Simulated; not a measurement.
YVO₄: which input changes reach the field gradients?

Cell: a structure deposited in the COD, taken as it stands.

```yaml
crystal:
  lattice:
    - [-3.55915, 3.55915, 3.14465]
    - [3.55915, -3.55915, 3.14465]
    - [3.55915, 3.55915, -3.14465]
  atoms:
    - { symbol: Y, position: [0.75000, 0.25000, 0.50000] }
    - { symbol: Y, position: [0.00000, 0.00000, 0.00000] }
    - { symbol: V, position: [0.50000, 0.50000, 0.00000] }
    - { symbol: V, position: [0.25000, 0.75000, 0.50000] }
    - { symbol: O, position: [0.51000, 0.32580, 0.18420] }
    - { symbol: O, position: [0.07580, 0.39160, 0.31580] }
    - { symbol: O, position: [0.14160, 0.32580, 0.81580] }
    - { symbol: O, position: [0.07580, 0.76000, 0.68420] }
    - { symbol: O, position: [0.24000, 0.92420, 0.31580] }
    - { symbol: O, position: [0.67420, 0.49000, 0.81580] }
    - { symbol: O, position: [0.60840, 0.92420, 0.68420] }
    - { symbol: O, position: [0.67420, 0.85840, 0.18420] }
```

Sites (sets of like atoms) are named by element and the number of their first atom in this list.

Reference run. The numbers come from a DFT calculation (PBE, plane waves and PAW, scalar-relativistic, 420 eV cutoff, Γ-centred 5×5×5 k-points, Fermi–Dirac smearing 0.02 eV).

It gives V_zz (10²¹ V/m²) Y 4.35 (η 0.00), V -4.07 (η 0.00), O 1.75 (η 0.97). Each of these runs changes the input as listed (caps on SCF iterations aside):

A. scf.occupations.width: 0.02 → not typed; scf.occupations.method: fermi_dirac → tetrahedron
B. hamiltonian.xc: pbe → r2scan

Question: Which of these changes matter for the gradients?

Answer: 

```json
{"run": "A", "Y V_zz (η)": "4.35 (0.00)", "V V_zz (η)": "-4.07 (0.00)", "O V_zz (η)": "1.75 (0.97)", "largest change of a gradient tensor, all atoms": "0.00", "note": "converged"}
{"run": "B", "Y V_zz (η)": "4.30 (0.00)", "V V_zz (η)": "-4.18 (0.00)", "O V_zz (η)": "1.99 (0.70)", "largest change of a gradient tensor, all atoms": "0.27", "note": "converged; cutoff taken 500 eV"}
```

Run B moves them most, on O (V_zz from 1.75 to 1.99).

On the reference run: Without spin–orbit coupling (the program notes it for Y) the gradients can shift by some per cent, and by up to a factor of two, as the program warns.

Cost: 3 timed runs behind this (inputs of 12 atoms) took 11 to 27 s of wall time each, on one thread of Arm Neoverse V2. Launch command: `dft run input.yaml --threads 1 --pin off --max-ram 2560MiB --backend cpu --events-out ev --progress --plain --runs-dir out`. The hosts were shared, and the program was a development build.
